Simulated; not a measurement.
## Hg on a Ga site in GaP

All numbers are calculated (PBE, collinear spin where a state has unpaired electrons to hold, no spin-orbit coupling; PAW set soft_2, 420 eV, k-mesh 2×2×2 shifted by half a step), not measured.

The relaxed host crystal (Kohn–Sham gap 1.58 eV over the whole zone):

```yaml
crystal:
  lattice:
    - [0.00000, 2.75256, 2.75256]
    - [2.75256, 0.00000, 2.75256]
    - [2.75256, 2.75256, 0.00000]
  atoms:
    - { symbol: Ga, position: [0.00000, 0.00000, 0.00000] }
    - { symbol: P, position: [0.25000, 0.25000, 0.25000] }
```

Supercell of 32 atoms, rows of the matrix [[1,1,-3],[1,1,1],[1,-3,1]] times the cell vectors; Hg on a Ga site at (0.000, 0.000, 0.000) in fractions of the cell above. Atoms are relaxed at the host's cell; charged cells sit in a uniform background.

Question: How does the lattice relax around the defect, and where do the electrons go?

Answer: Distances from the Hg atom (Å), by shell of the perfect crystal:

```
shell  perfect crystal  charge 0  charge -1
  4 P             2.38      2.52       2.51
```

| charge | moment of the cell (μB) | moment on Hg (μB) | gap of the cell on the mesh (eV) | carriers |
| --- | --- | --- | --- | --- |
| 0 | 0.50 | 0.02 | 0.00 | in a band of the host or near its edge |
| -1 | 0.00 | 0.00 | 1.89 | none in the bands |

On this mesh the host's own supercell has a gap of 2.30 eV.

Question: What do these numbers say about the valence and the carriers?

Answer: At charge 0 a carrier lies in a band of the host or at its edge (levels aligned by the semicore states), so it isn't shown to be bound to the defect (semilocal functionals spread carriers too far and can miss a bound one), and no level is taken from that state.

Question: Which charge does the defect take as the Fermi level crosses the gap?

Answer: No transition between neighbouring charges can be given. Lowest charge for a Fermi level at mid gap: -1, at the conduction band bottom: -1 (among the charges 0, -1). With the Fermi level at the valence band top the state -1 costs 2.23 eV, and 1.44 eV with the Fermi level at mid gap, which lies 0.79 eV above the valence band top; atoms are taken from and to the elements' standard states.

No formation energy is given for the neutral state, since the neutral cell holds a carrier in a band.

Relaxed cell at charge -1:

```
GaP Hg_Ga charge -1
1.0
    -5.5051   -5.5051    5.5051
     5.5051    5.5051    5.5051
    -5.5051    5.5051   -5.5051
Hg Ga P
1 15 16
Direct
  0.2500 0.5000 0.2500
  0.5038 0.5000 0.0011
  0.2500 0.7538 0.0011
  0.7500 0.5000 0.7500
  0.4989 0.7489 0.7527
  0.2500 0.0000 0.7500
  0.0011 0.5000 0.5038
  0.7527 0.7489 0.4989
  0.4989 0.0027 0.4989
  0.2500 0.2511 0.5038
  0.0011 0.7538 0.2500
  0.7500 0.0000 0.2500
  0.5038 0.2511 0.2500
  0.9962 0.9973 0.9962
  0.7473 0.2462 0.9962
  0.9962 0.2462 0.7473
  0.9868 0.2368 0.9868
  0.2500 0.2493 0.7523
  0.9993 0.5000 0.7523
  0.5007 0.2530 0.5007
  0.2500 0.5000 0.5132
  0.0030 0.7507 0.5007
  0.7523 0.2493 0.2500
  0.5132 0.5000 0.2500
  0.2500 0.7632 0.2500
  0.9993 0.0023 0.2500
  0.7523 0.5000 0.9993
  0.5007 0.7507 0.0030
  0.2500 0.0023 0.9993
  0.7477 0.7470 0.7477
  0.4970 0.9977 0.7477
  0.7477 0.9977 0.4970
```

Caveats: semilocal functionals make gaps too small, which shifts levels too; small supercell, so energies and levels can be off by tenths of an eV; the atoms kept the symmetry of the start, so a distorted state could lie lower; the program doubts the potential alignment, as is usual in cells this small.

Run times: 6 of the runs behind this took 0.99 to 53 s of wall time each (median 6.5 s), on 8 threads of Arm Neoverse V1. Among them: PBE cell relaxation (2 atoms), 1.6 s; PBE phonon run, 5.9 s; PBE single point (32 atoms), 7 s; PBE relaxation (2 runs, 32 atoms), 24 to 53 s each. Launch command: `dft run input.yaml --threads 8 --pin off --max-ram 16384MiB --backend cpu --events-out ev --progress --plain --runs-dir out`. This isn't a like-for-like benchmark. The machines were shared with other jobs. The program was a development build.
